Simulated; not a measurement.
**Ge2Mo: band structure with PBEsol**

The system is Ge2Mo.

```xyz
3
Lattice="-1.6601 1.6601 4.0932 1.6601 -1.6601 4.0932 1.6601 1.6601 -4.0932" Properties=species:S:1:pos:R:3 pbc="T T T"
Mo    0.0000    0.0000    0.0000
Ge    0.0000    0.0000    2.7697
Ge    0.0000    0.0000    5.4167
```

The cell comes from a database or a generator and needn't be the stable form of this composition.

| Item | Value |
| --- | --- |
| Program | unnamed code |
| Task | band structure |
| Functional | PBEsol |
| Potentials or basis | built-in PAW |
| Cutoff | 420 eV (not typed: the program's choice for these potentials) |
| k mesh | 11 × 11 × 11 |
| Occupations | fermi-dirac, width 0.05 eV |
| Spin | spin-orbit coupling, no magnetisation |
| Path | [["G", "X", "Y", "S", "G", "Z", "S1", "N", "P", "Y1", "Z"], ["X", "P"]] |
| Points for each segment of the path | 14 |

```json
{
  "Pressure": "-2.3 GPa",
  "Largest force": "0.062 eV/Å",
  "Band gap on the k mesh": "none (metal or under the smearing width)"
}
```

Forces in eV/Å, atoms in the order of the input:
```
Mo   0.000  0.000  0.000
Ge   0.000  0.000 -0.062
Ge   0.000  0.000  0.062
```

Stress tensor (GPa, compression positive):
```
-2.98  0.00  0.00
 0.00 -2.98  0.00
 0.00  0.00 -0.97
```

Levels at the corners of the path, in eV from the Fermi level:
```
point  band 40  band 41  band 42  band 43  band 44  band 45
    Γ    -2.24     0.41     0.41     2.76     2.76     3.52
    X    -2.67    -1.06    -1.06     1.85     1.85     2.09
    Y    -2.55    -1.60    -1.60     1.56     1.56     1.91
    S    -2.08    -0.07    -0.07     1.36     1.36     3.42
    Γ    -2.24     0.41     0.41     2.76     2.76     3.52
    Z    -0.50    -0.46    -0.46    -0.26    -0.26     0.44
   S1    -2.08    -0.07    -0.07     1.36     1.36     3.42
    N    -2.14    -0.13    -0.13     1.82     1.82     2.81
    P    -1.86    -1.84    -1.84    -0.15    -0.15     1.86
   Y1    -2.55    -1.60    -1.60     1.56     1.56     1.91
    Z    -0.50    -0.46    -0.46    -0.26    -0.26     0.44
    X    -2.67    -1.06    -1.06     1.85     1.85     2.09
    P    -1.86    -1.84    -1.84    -0.15    -0.15     1.86
```

It took 68 s on 2 threads of Arm Neoverse V1 (shared host), peak memory 0.78 GiB.

Caveat: the PAW data sets come from PBE, with cores solved anew for the run's functional, which leaves a small shift of forces and pressure.
